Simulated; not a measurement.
Input and command of a calculation (plane waves; scalar-relativistic PAW potentials unless the input names others):

```yaml
crystal:
  lattice:
    - [1.63335884, 0.0, 0.0]
    - [0.0, 1.63335884, 0.0]
    - [0.0, 0.0, 1.82909266]
  atoms:
    - { symbol: Ta, position: [0.5, 0.5, 0.5] }
    - { symbol: Ru, position: [0.0, 0.0, 0.0] }
basis:
  ecutwfc: 420
kpoints:
  mp_grid: { grid: [14, 14, 12] }
hamiltonian:
  xc: pbe
scf:
  occupations: { method: gaussian, width: 0.1 }
  max_iter: 100
output:
  forces: true
  eigenvalues: true
  stress: true
```

```bash
dft run input.yaml --threads 1 --pin off --max-ram 2560MiB --backend cpu --events-out ev --progress --plain --runs-dir out
```

Abridged log:
```
Basis set: ecut = 420 eV, 91 PW (Γ), exchange–correlation on 24×24×30 points (8 copies of the dense FFT grid, shifted against one another)
Bands: 19, of which v1, the nominal top of the filled ones, is band 15 counted from 1 (14 counted from 0)
Symmetry: 16 space group operations
k-points: 252 of 2352
SCF iter   1: F=—  HF=-15880.310577 eV  |F-HF|=—  |Δ(HF+E_count)|=         —  Δρ=6.01e0  dr2=1.08e3  ethr=1.77e-3  ⟨swp⟩=16.7  Hψ=49251  notcnv=0  defer=7
SCF iter   2: F=—  HF=-15442.650492 eV  |F-HF|=—  |Δ(HF+E_count)|=    4.38e2  Δρ=1.52e0  dr2=3.69e1  ethr=1.77e-3  ⟨swp⟩=7.8  Hψ=24444  notcnv=0  defer=109
SCF iter   3: F=—  HF=-15427.379379 eV  |F-HF|=—  |Δ(HF+E_count)|=    1.53e1  Δρ=3.46e-1  dr2=1.91e0  ethr=1.77e-3  ⟨swp⟩=6.5  Hψ=17744  notcnv=0  defer=123
SCF iter   4: F=—  HF=-15426.752338 eV  |F-HF|=—  |Δ(HF+E_count)|=   6.27e-1  Δρ=6.57e-2  dr2=5.63e-2  ethr=1.77e-3  ⟨swp⟩=4.2  Hψ=11943  notcnv=0  defer=132
SCF iter   5: F=—  HF=-15426.737982 eV  |F-HF|=—  |Δ(HF+E_count)|=   1.44e-2  Δρ=2.01e-2  dr2=5.44e-3  ethr=1.94e-4  ⟨swp⟩=2.6  Hψ=8560  notcnv=0  defer=123
SCF iter   6: F=—  HF=-15426.736175 eV  |F-HF|=—  |Δ(HF+E_count)|=   1.81e-3  Δρ=3.23e-3  dr2=1.40e-4  ethr=1.87e-5  ⟨swp⟩=2.4  Hψ=7265  notcnv=0  defer=123
SCF iter   7: F=—  HF=-15426.736137 eV  |F-HF|=—  |Δ(HF+E_count)|=   3.79e-5  Δρ=2.62e-4  dr2=9.12e-7  ethr=4.83e-7  ⟨swp⟩=2.4  Hψ=7848  notcnv=0  defer=123
SCF iter   8: F=—  HF=-15426.736011 eV  |F-HF|=—  |Δ(HF+E_count)|=   1.26e-4  Δρ=2.07e-5  dr2=7.06e-9  ethr=3.45e-10  ⟨swp⟩=11.3  Hψ=33416  notcnv=0
SCF iter   9: F=-15426.736011 eV  HF=-15426.736011 eV  |F-HF|=2.18e-11  |Δ(HF+E_count)|=   1.54e-9  Δρ=2.63e-6  dr2=7.61e-11  ethr=2.44e-11  ⟨swp⟩=2.1  Hψ=16444  notcnv=0
Error: refused after 9 iterations: one_centre_occupation = 2.68e0 (threshold 2.00e0); read on the Ru atom at site 1 (counted from 0), in its partial waves of l = 1. The loop had accepted its state. The figure is how many electrons the atom's PAW partial-wave expansion lays in one spin orbital inside its sphere. Of a state that the partial waves describe, at an atom whose sphere does not reach far into another's, it is at most what a level can hold: about one, and more with the corrected tetrahedra; the threshold leaves room over one. Most likely the run has filled a ghost state, a level that t ...
```

Task: The run was meant for a cell not far from equilibrium. What is wrong with this input?

Result: The fault is a lattice far too small (lattice vectors times 0.529). Setting it back cures it. The SCF loop closed, but the program refused the state that it reached. A reference run of the cell with lattice vectors 3.0866 0.0000 0.0000; 0.0000 3.0866 0.0000; 0.0000 0.0000 3.4565 Å and the atoms in their places converged, and the end of its own relaxation has pressure -7.01 GPa, largest force 0.000 eV/Å, no gap on the mesh (its cell was held, or driven to that pressure on purpose).

It took 5.2 s on 1 thread of Arm Neoverse V1, on a shared host, peak memory 0.28 GiB.